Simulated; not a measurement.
# ZrO2: interstitial O

Aim: put interstitial O into a supercell of ZrO2 (P2_1/c host), relax it, and see where its spin, its levels and any extra charge sit.

Program: an electronic-structure code. Level of theory: DFT PBE, scalar-relativistic, plane waves, PAW. These are calculated values, not measurements.

### Step 1. The system as given

Symmetry: P2_1/c, No. 14, monoclinic system. The conventional cell has a = 5.149 Å, b = 5.202 Å, c = 5.323 Å, α = 90.00°, β = 99.16°, γ = 90.00°. Zr (site symmetry 1) has 7 O at 2.05 to 2.27 Å in its first shell of neighbours. O (site symmetry 1) has 4 Zr at 2.15 to 2.27 Å in its first shell of neighbours. O (site symmetry 1) is surrounded by 3 Zr at 2.05 to 2.16 Å.

Coordinates:

```
CELL_PARAMETERS angstrom
4.30094 -5.20230 5.25516
-4.30094 -5.20230 -5.25516
5.99646 5.20230 -5.25516
ATOMIC_POSITIONS crystal
Zr 0.11825 0.87565 0.03360
Zr 0.11825 0.37565 0.53360
Zr 0.61825 0.37565 0.03360
Zr 0.61825 0.87565 0.53360
Zr 0.59205 0.58465 0.71640
Zr 0.59205 0.08465 0.21640
Zr 0.09205 0.08465 0.71640
Zr 0.09205 0.58465 0.21640
Zr 0.38175 0.12435 0.46640
Zr 0.38175 0.62435 0.96640
Zr 0.88175 0.62435 0.46640
Zr 0.88175 0.12435 0.96640
Zr 0.90795 0.41535 0.78360
Zr 0.90795 0.91535 0.28360
Zr 0.40795 0.91535 0.78360
Zr 0.40795 0.41535 0.28360
O 0.34655 0.88245 0.98490
O 0.34655 0.38245 0.48490
O 0.84655 0.38245 0.98490
O 0.84655 0.88245 0.48490
O 0.14755 0.86165 0.26510
O 0.14755 0.36165 0.76510
O 0.64755 0.36165 0.26510
O 0.64755 0.86165 0.76510
O 0.15345 0.11755 0.51510
O 0.15345 0.61755 0.01510
O 0.65345 0.61755 0.51510
O 0.65345 0.11755 0.01510
O 0.35245 0.13835 0.23490
O 0.35245 0.63835 0.73490
O 0.85245 0.63835 0.23490
O 0.85245 0.13835 0.73490
O 0.86895 0.66110 0.86155
O 0.86895 0.16110 0.36155
O 0.36895 0.16110 0.86155
O 0.36895 0.66110 0.36155
O 0.54955 0.50740 0.88845
O 0.54955 0.00740 0.38845
O 0.04955 0.00740 0.88845
O 0.04955 0.50740 0.38845
O 0.63105 0.33890 0.63845
O 0.63105 0.83890 0.13845
O 0.13105 0.83890 0.63845
O 0.13105 0.33890 0.13845
O 0.95045 0.49260 0.61155
O 0.95045 0.99260 0.11155
O 0.45045 0.99260 0.61155
O 0.45045 0.49260 0.11155
```

The runs take a perfect supercell of 48 atoms; the defect goes to fractional position (0.000, 0.750, 0.750).

### Step 2. The perfect supercell

Input file input.yaml:

```yaml
crystal:
  lattice:
    - [4.300938, -5.2023, 5.255159]
    - [-4.300938, -5.2023, -5.255159]
    - [5.996462, 5.2023, -5.255159]
  atoms:
    - { symbol: Zr, position: [0.11825, 0.87565, 0.0336] }
    - { symbol: Zr, position: [0.11825, 0.37565, 0.5336] }
    - { symbol: Zr, position: [0.61825, 0.37565, 0.0336] }
    - { symbol: Zr, position: [0.61825, 0.87565, 0.5336] }
    - { symbol: Zr, position: [0.59205, 0.58465, 0.7164] }
    - { symbol: Zr, position: [0.59205, 0.08465, 0.2164] }
    - { symbol: Zr, position: [0.09205, 0.08465, 0.7164] }
    - { symbol: Zr, position: [0.09205, 0.58465, 0.2164] }
    - { symbol: Zr, position: [0.38175, 0.12435, 0.4664] }
    - { symbol: Zr, position: [0.38175, 0.62435, 0.9664] }
    - { symbol: Zr, position: [0.88175, 0.62435, 0.4664] }
    - { symbol: Zr, position: [0.88175, 0.12435, 0.9664] }
    - { symbol: Zr, position: [0.90795, 0.41535, 0.7836] }
    - { symbol: Zr, position: [0.90795, 0.91535, 0.2836] }
    - { symbol: Zr, position: [0.40795, 0.91535, 0.7836] }
    - { symbol: Zr, position: [0.40795, 0.41535, 0.2836] }
    - { symbol: O, position: [0.34655, 0.88245, 0.9849] }
    - { symbol: O, position: [0.34655, 0.38245, 0.4849] }
    - { symbol: O, position: [0.84655, 0.38245, 0.9849] }
    - { symbol: O, position: [0.84655, 0.88245, 0.4849] }
    - { symbol: O, position: [0.14755, 0.86165, 0.2651] }
    - { symbol: O, position: [0.14755, 0.36165, 0.7651] }
    - { symbol: O, position: [0.64755, 0.36165, 0.2651] }
    - { symbol: O, position: [0.64755, 0.86165, 0.7651] }
    - { symbol: O, position: [0.15345, 0.11755, 0.5151] }
    - { symbol: O, position: [0.15345, 0.61755, 0.0151] }
    - { symbol: O, position: [0.65345, 0.61755, 0.5151] }
    - { symbol: O, position: [0.65345, 0.11755, 0.0151] }
    - { symbol: O, position: [0.35245, 0.13835, 0.2349] }
    - { symbol: O, position: [0.35245, 0.63835, 0.7349] }
    - { symbol: O, position: [0.85245, 0.63835, 0.2349] }
    - { symbol: O, position: [0.85245, 0.13835, 0.7349] }
    - { symbol: O, position: [0.86895, 0.6611, 0.86155] }
    - { symbol: O, position: [0.86895, 0.1611, 0.36155] }
    - { symbol: O, position: [0.36895, 0.1611, 0.86155] }
    - { symbol: O, position: [0.36895, 0.6611, 0.36155] }
    - { symbol: O, position: [0.54955, 0.5074, 0.88845] }
    - { symbol: O, position: [0.54955, 0.0074, 0.38845] }
    - { symbol: O, position: [0.04955, 0.0074, 0.88845] }
    - { symbol: O, position: [0.04955, 0.5074, 0.38845] }
    - { symbol: O, position: [0.63105, 0.3389, 0.63845] }
    - { symbol: O, position: [0.63105, 0.8389, 0.13845] }
    - { symbol: O, position: [0.13105, 0.8389, 0.63845] }
    - { symbol: O, position: [0.13105, 0.3389, 0.13845] }
    - { symbol: O, position: [0.95045, 0.4926, 0.61155] }
    - { symbol: O, position: [0.95045, 0.9926, 0.11155] }
    - { symbol: O, position: [0.45045, 0.9926, 0.61155] }
    - { symbol: O, position: [0.45045, 0.4926, 0.11155] }
basis:
  ecutwfc: 420
  fft_grid_basis: typed
kpoints:
  mp_grid: { grid: [2, 2, 2] }
hamiltonian:
  xc: pbe
  pseudopotentials: { kind: paw }
scf:
  occupations: { method: gaussian, width: 0.05 }
output:
  forces: true
  stress: false
  eigenvalues: true
  bader: false
  write_density: true
  volumetric_format: npy
```

Started as:

```console
$ dft run input.yaml --threads 4 --pin off --max-ram 10240MiB --backend cpu --events-out ev --progress --plain --runs-dir out
```

Output, cut to the lines that bear on the results:

```text
Warning: RAYON_NUM_THREADS=4 ignored (pool sized by the plan → 4); use --threads N
[...]
Pseudopotentials: kind: paw
Pseudopotential: Zr, paw, valence charge 12, recommended cutoff 420 eV (normal), Zr.paw
Pseudopotential: O, paw, valence charge 6, recommended cutoff 420 eV (normal), O.paw
Functional definition: PBE
[...]
Crystal: 48 atoms, lattice volume = 563.039 Å³
Basis set: ecut = 420 eV, 11017 PW (Γ), exchange–correlation on 120×120×128 points (8 copies of the dense FFT grid, shifted against one another)
Bands: 240, of which v1, the nominal top of the filled ones, is band 192 counted from 1 (191 counted from 0)
Symmetry: 16 space group operations
Space group: P21/c (ITA 14), of the structure as read, at distance tolerance 8.3e-5 Å
[...]
SCF iter   7: F=-85184.302864 eV  HF=-85184.302864 eV  |F-HF|=1.13e-7  |Δ(HF+E_count)|=   5.53e-7  Δρ=4.09e-6  dr2=9.61e-8  ethr=2.60e-11  ⟨swp⟩=8.3  Hψ=5383  notcnv=0
[...]
SCF converged after 7 iterations
Free energy (F): -85184.302864 eV
[...]
E sigma→0 (E₀):  -85184.302864 eV
Fermi energy:    12.361803 eV
[...]
--- Forces (eV/Å), atoms counted from 1 ---
  atom   1  Zr     0.00208790     0.11191239     0.08308068
  atom   2  Zr     0.00208790     0.11191239     0.08308068
  atom   3  Zr     0.00208790     0.11191239     0.08308068
  atom   4  Zr     0.00208790     0.11191239     0.08308068
  atom   5  Zr    -0.00208790     0.11191239    -0.08308068
  atom   6  Zr    -0.00208790     0.11191239    -0.08308068
  atom   7  Zr    -0.00208790     0.11191239    -0.08308068
  atom   8  Zr    -0.00208790     0.11191239    -0.08308068
[...]
--- Band table (eV; the first three rows and the last of 6) ---
[...]
```

Run time: 4.6 s. Hardware: 4 threads of AMD EPYC 9R45 (Zen 5), shared host; peak memory 3.1 GiB.

### Step 3. Relaxing the defect cell

Atoms within 3.2 Å of the site are nudged at random by about 0.03 Å, and the nearest get small starting moments, so that symmetry and spin can break.

Input file input.yaml:

```yaml
crystal:
  lattice:
    - [4.300938, -5.2023, 5.255159]
    - [-4.300938, -5.2023, -5.255159]
    - [5.996462, 5.2023, -5.255159]
  atoms:
    - { symbol: Zr, position: [0.1172875859, 0.8812037705, 0.0413334854] }
    - { symbol: Zr, position: [0.11825, 0.37565, 0.5336] }
    - { symbol: Zr, position: [0.61825, 0.37565, 0.0336] }
    - { symbol: Zr, position: [0.61825, 0.87565, 0.5336] }
    - { symbol: Zr, position: [0.59205, 0.58465, 0.7164] }
    - { symbol: Zr, position: [0.59205, 0.08465, 0.2164] }
    - { symbol: Zr, position: [0.091574068, 0.0820757625, 0.7081212125] }
    - { symbol: Zr, position: [0.09205, 0.58465, 0.2164] }
    - { symbol: Zr, position: [0.38175, 0.12435, 0.4664] }
    - { symbol: Zr, position: [0.38175, 0.62435, 0.9664] }
    - { symbol: Zr, position: [0.8776124452, 0.6275443874, 0.4643220703] }
    - { symbol: Zr, position: [0.88175, 0.12435, 0.9664] }
    - { symbol: Zr, position: [0.9134402962, 0.4151760725, 0.786523703] }
    - { symbol: Zr, position: [0.90795, 0.91535, 0.2836] }
    - { symbol: Zr, position: [0.40795, 0.91535, 0.7836] }
    - { symbol: Zr, position: [0.40795, 0.41535, 0.2836] }
    - { symbol: O, position: [0.3464068906, 0.8920193273, 0.9888122975] }
    - { symbol: O, position: [0.34655, 0.38245, 0.4849] }
    - { symbol: O, position: [0.84655, 0.38245, 0.9849] }
    - { symbol: O, position: [0.8506497518, 0.8790246375, 0.4853559506] }
    - { symbol: O, position: [0.14755, 0.86165, 0.2651] }
    - { symbol: O, position: [0.14755, 0.36165, 0.7651] }
    - { symbol: O, position: [0.64755, 0.36165, 0.2651] }
    - { symbol: O, position: [0.64755, 0.86165, 0.7651] }
    - { symbol: O, position: [0.15345, 0.11755, 0.5151] }
    - { symbol: O, position: [0.1551422824, 0.6230801955, 0.0163906106] }
    - { symbol: O, position: [0.6513854828, 0.6106067639, 0.5147024593] }
    - { symbol: O, position: [0.65345, 0.11755, 0.0151] }
    - { symbol: O, position: [0.35245, 0.13835, 0.2349] }
    - { symbol: O, position: [0.35245, 0.63835, 0.7349] }
    - { symbol: O, position: [0.85245, 0.63835, 0.2349] }
    - { symbol: O, position: [0.85245, 0.13835, 0.7349] }
    - { symbol: O, position: [0.8717024259, 0.6619486381, 0.8653748264], spin: 0.5 }
    - { symbol: O, position: [0.86895, 0.1611, 0.36155] }
    - { symbol: O, position: [0.36895, 0.1611, 0.86155] }
    - { symbol: O, position: [0.36895, 0.6611, 0.36155] }
    - { symbol: O, position: [0.54955, 0.5074, 0.88845] }
    - { symbol: O, position: [0.54955, 0.0074, 0.38845] }
    - { symbol: O, position: [0.0378975355, 0.0011646372, 0.8740321709], spin: 0.5 }
    - { symbol: O, position: [0.04955, 0.5074, 0.38845] }
    - { symbol: O, position: [0.63105, 0.3389, 0.63845] }
    - { symbol: O, position: [0.63105, 0.8389, 0.13845] }
    - { symbol: O, position: [0.1292051543, 0.8363255093, 0.6373463807], spin: 0.5 }
    - { symbol: O, position: [0.13105, 0.3389, 0.13845] }
    - { symbol: O, position: [0.9524905463, 0.4935624682, 0.6136193713], spin: 0.5 }
    - { symbol: O, position: [0.95045, 0.9926, 0.11155] }
    - { symbol: O, position: [0.45045, 0.9926, 0.61155] }
    - { symbol: O, position: [0.45045, 0.4926, 0.11155] }
    - { symbol: O, position: [-0.003768573, 0.7412722167, 0.7450367006], spin: 0.5 }
magnetization:
  spin_polarized: true
basis:
  ecutwfc: 420
  fft_grid_basis: typed
kpoints:
  mp_grid: { grid: [2, 2, 2] }
hamiltonian:
  xc: pbe
  pseudopotentials: { kind: paw }
scf:
  occupations: { method: gaussian, width: 0.05 }
output:
  forces: true
  stress: false
  eigenvalues: false
  bader: false
  write_density: false
  volumetric_format: npy
  populations: true
relax:
  adjacent_minimum: "off"
  max_steps: 30
  f_tol: 0.05
```

Started as:

```console
$ dft run input.yaml --threads 4 --pin off --max-ram 10240MiB --backend cpu --events-out ev --progress --plain --runs-dir out
```

Output:

```text
settings of this run that can trade accuracy for cost: output.eigenvalues: false. Do not mix this run's numbers with those of runs without the same settings; the input reference describes each key
Warning: RAYON_NUM_THREADS=4 ignored (pool sized by the plan → 4); use --threads N
Engine: dft, x86_64-unknown-linux-gnu
[... 4 set-up lines as earlier in the session ...]
  parameter kappa = 0.804
  parameter beta = 0.06672455060314922
  exchange = pbe_x(kappa = kappa, mu = beta*pi^2/3)
  correlation = pbe_c(beta = beta)
Crystal: 49 atoms, lattice volume = 563.039 Å³
Basis set: ecut = 420 eV, 11017 PW (Γ), exchange–correlation on 120×120×128 points (8 copies of the dense FFT grid, shifted against one another)
Bands: 246, of which v1, the nominal top of the filled ones, is band 195 counted from 1 (194 counted from 0)
Symmetry: 1 space group operations
Space group: P1 (ITA 1), of the structure as read, at distance tolerance 8.3e-5 Å
Magnetic group: BNS 1.1 (UNI 1), of the structure as read, at distance tolerance 8.3e-5 Å
k-points: 8
Non-local potential: Zr, projectors of the file, l = 0: 3, l = 1: 2, l = 2: 2, l = 3: 2
Non-local potential: O, projectors of the file, l = 0: 2, l = 1: 2, l = 2: 1
PAW form: soft (Blöchl's): semilocal exchange-correlation on the pseudo side does not see the compensation charge
PAW one-centre angular grid: Zr, 590 points (default); XC on 64 Gauss nodes
PAW one-centre angular grid: O, 110 points (default); XC on 64 Gauss nodes
Initial density: superposition of atomic densities (chi_scale 0.1, normalization cell, long waves kept (reshape's long-wave potential 0.21 eV rms))
Starting moments: Σ|m| = 2.5 μB on 5 of 49 sites
Initial wavefunctions: pseudopotential atomic-orbital guess
Functional: x = pbe(κ = 0.804, μ = 0.2195149727645171), c = pbe(β = 0.06672455060314922)
SCF iter   1: F=—  HF=-85744.377916 eV  |F-HF|=—  |Δ(HF+E_count)|=         —  Δρ=3.93e-2 (↑3.93e-2 ↓3.67e-2)  dr2=4.60e1  dr2_m=4.73e-1  M=1.269 μB ∫|m|=1.515 μB  β_m=0.30  ethr=3.10e-3  ⟨swp⟩=4.8  Hψ=14668  notcnv=0  defer=149
Mixer restart at iter 1: flushing history
preconditioner: auto → Kerker (q_TF=auto, 2.566 Å⁻¹)  [metal: Δε(μ)=0.026 eV  Ē_g=11.322 eV  σ=0.050 eV  W_gap=0.28  n_scr=160 (ndim 8)  ℏωp=25.3 eV  f_vac=0.000  D(μ)=15.40/eV (n_scr^D=110)]
spin=Collinear: Kerker preconditioning applied to the charge; magnetization (m = ρ↑ − ρ↓) channel mixes plain (no charge-response kernel on spin).
SCF iter   2: F=—  HF=-85740.936298 eV  |F-HF|=—  |Δ(HF+E_count)|=    3.44e0  Δρ=2.63e-2 (↑2.32e-2 ↓2.63e-2)  dr2=1.91e1  dr2_m=4.28e-1  M=1.725 μB ∫|m|=1.866 μB  β_m=0.51  ethr=3.10e-3  ⟨swp⟩=2.3  Hψ=6265  notcnv=0  defer=668
preconditioner: auto → Resta (q_TF=auto, 2.566 Å⁻¹)  ε∞=6.1  [insulator: Δε(μ)=0.059 eV  Ē_g=11.254 eV  σ=0.050 eV  W_gap=0.51  n_scr=160 (ndim 8)  ℏωp=25.3 eV  f_vac=0.000  D(μ)=7.16/eV (n_scr^D=30)  ε∞_Penn≈6.1]
spin=Collinear: Resta preconditioning applied to the charge; magnetization (m = ρ↑ − ρ↓) channel mixes plain (no charge-response kernel on spin).
SCF iter   3: F=—  HF=-85743.311421 eV  |F-HF|=—  |Δ(HF+E_count)|=    2.38e0  Δρ=1.43e-2 (↑1.43e-2 ↓1.13e-2)  dr2=2.50e0  dr2_m=3.42e-1  M=2.000 μB ∫|m|=2.116 μB  β_m=0.74  ethr=3.10e-3  ⟨swp⟩=2.5  Hψ=6560  notcnv=0  defer=682
SCF iter   4: F=—  HF=-85744.935907 eV  |F-HF|=—  |Δ(HF+E_count)|=    1.62e0  Δρ=4.96e-3 (↑4.96e-3 ↓4.59e-3)  dr2=3.44e-1  dr2_m=5.75e-3  M=2.000 μB ∫|m|=2.137 μB  β_m=0.71  ethr=6.42e-4  ⟨swp⟩=2.6  Hψ=6768  notcnv=0  defer=707
SCF iter   5: F=—  HF=-85744.982208 eV  |F-HF|=—  |Δ(HF+E_count)|=   4.63e-2  Δρ=1.87e-3 (↑1.87e-3 ↓1.72e-3)  dr2=6.91e-2  dr2_m=2.27e-3  M=2.000 μB ∫|m|=2.138 μB  β_m=0.73  ethr=8.82e-5  ⟨swp⟩=2.0  Hψ=6214  notcnv=0  defer=707
[... 113 lines left out ...]
    - { symbol: O, position: [0.8473231381123371, 0.8831710955636034, 0.48885685474354973] }
    - { symbol: O, position: [0.1484337541593077, 0.8604532077862668, 0.26365284092094754] }
    - { symbol: O, position: [0.14585859548838287, 0.35976557757115607, 0.7624530342969418] }
    - { symbol: O, position: [0.6460130926040624, 0.3614878856316778, 0.2648389735825582] }
    - { symbol: O, position: [0.6504858340915675, 0.8605778998700866, 0.7672656050939397] }
    - { symbol: O, position: [0.15559668486177874, 0.11792902394315949, 0.5137280827115908] }
    - { symbol: O, position: [0.15221763095671376, 0.6166218366399071, 0.010807941618505096] }
    - { symbol: O, position: [0.6450566382828644, 0.6139137373013785, 0.5102003207970133] }
    - { symbol: O, position: [0.6561105830192733, 0.12033786500564575, 0.016889828544283114] }
    - { symbol: O, position: [0.35356411032481094, 0.1383197279803747, 0.2347175890068706] }
    - { symbol: O, position: [0.34914221255930034, 0.6392699584242059, 0.7323729992663521] }
    - { symbol: O, position: [0.8511684973477734, 0.6393263949044113, 0.23606540381468938] }
    - { symbol: O, position: [0.8537924361419028, 0.14021564287088747, 0.7372142530911265] }
    - { symbol: O, position: [0.8549538126248257, 0.6543588258772945, 0.8831088029575946] }
    - { symbol: O, position: [0.8700007424195695, 0.1572676015133357, 0.35733503080449824] }
    - { symbol: O, position: [0.36904853346730765, 0.15982574771880914, 0.862121334056771] }
    - { symbol: O, position: [0.3659625019783318, 0.6639621179023054, 0.36293939979255874] }
    - { symbol: O, position: [0.5384395251826288, 0.4987290939292177, 0.882143788852664] }
    - { symbol: O, position: [0.5520215943918064, 0.006175456593282558, 0.38826902057478163] }
    - { symbol: O, position: [0.0715595102649493, 0.03646748132772398, 0.9064257201321135] }
    - { symbol: O, position: [0.046706121205164916, 0.5053786923794181, 0.3889152290389995] }
    - { symbol: O, position: [0.6304806570053854, 0.34012248915744, 0.63774350064598] }
    - { symbol: O, position: [0.6337793745832796, 0.8359719930321676, 0.13665518981350325] }
    - { symbol: O, position: [0.14460973154413248, 0.8457235615102602, 0.6167155070157674] }
    - { symbol: O, position: [0.1297332828222398, 0.3426305862660197, 0.14207724254887513] }
    - { symbol: O, position: [0.9271392225121371, 0.46218106874833875, 0.5923261221081972] }
    - { symbol: O, position: [0.9532106032421032, 0.9947552791109713, 0.11098076258395309] }
    - { symbol: O, position: [0.4612371423290505, 1.0012244872159157, 0.6175535388886518] }
    - { symbol: O, position: [0.44791535736503413, 0.49399219769986474, 0.11158687083397245] }
    - { symbol: O, position: [0.0001953046954664278, 0.7487024041513324, 0.7497634450537796] }
--- Löwdin populations: 49 sites ---
  site symbol       q [e]    m [muB]
     0     Zr     10.5773    -0.0348
     1     Zr     10.5709    -0.0006
     2     Zr     10.5590    -0.0005
     3     Zr     10.5690     0.0002
     4     Zr     10.5646    -0.0058
     5     Zr     10.5618    -0.0014
     6     Zr     10.5513    -0.0140
     7     Zr     10.5627     0.0006
     8     Zr     10.5589    -0.0005
     9     Zr     10.5688     0.0002
    10     Zr     10.5768    -0.0354
    11     Zr     10.5708    -0.0004
    12     Zr     10.5508    -0.0150
    13     Zr     10.5626     0.0006
    14     Zr     10.5643    -0.0058
    15     Zr     10.5617    -0.0014
    16      O      6.6814     0.0019
    17      O      6.6877     0.0030
    18      O      6.6843     0.0030
    19      O      6.6954     0.0011
    20      O      6.6944     0.0017
    21      O      6.6848     0.0005
    22      O      6.6887     0.0005
    23      O      6.6957     0.0001
    24      O      6.6844     0.0032
    25      O      6.6952     0.0013
    26      O      6.6817     0.0018
    27      O      6.6879     0.0030
    28      O      6.6889     0.0004
    29      O      6.6958     0.0001
    30      O      6.6943     0.0016
    31      O      6.6845     0.0004
    32      O      6.5924     0.2316
    33      O      6.6320     0.0190
    34      O      6.6376     0.0056
    35      O      6.6446     0.0014
    36      O      6.6351     0.0155
    37      O      6.6419     0.0004
    38      O      6.5816     0.2068
    39      O      6.6406     0.0035
    40      O      6.6374     0.0058
    41      O      6.6447     0.0014
    42      O      6.5932     0.2293
    43      O      6.6324     0.0178
    44      O      6.5786     0.2178
    45      O      6.6405     0.0036
    46      O      6.6353     0.0152
    47      O      6.6417     0.0004
    48      O      6.3261     1.1230
  spilling = 0.004123 (of n_electrons = 390.000000)
settings of this run that can trade accuracy for cost: output.eigenvalues: false. Do not mix this run's numbers with those of runs without the same settings; the input reference describes each key
```

It took 94 s on 4 threads of AMD EPYC 9R45 (Zen 5), shared host; peak memory 3.8 GiB.

```
step  energy from step 1 (eV)  largest force component (eV/Å)
   1                    0.000                           2.937
   2                   -1.319                           0.610
   3                   -1.555                           0.358
   4                   -1.547                           0.637
   5                   -1.605                           0.134
   6                   -1.614                           0.018
   7                   -1.614                           0.018
```

(Continued in part 2 of 4.)
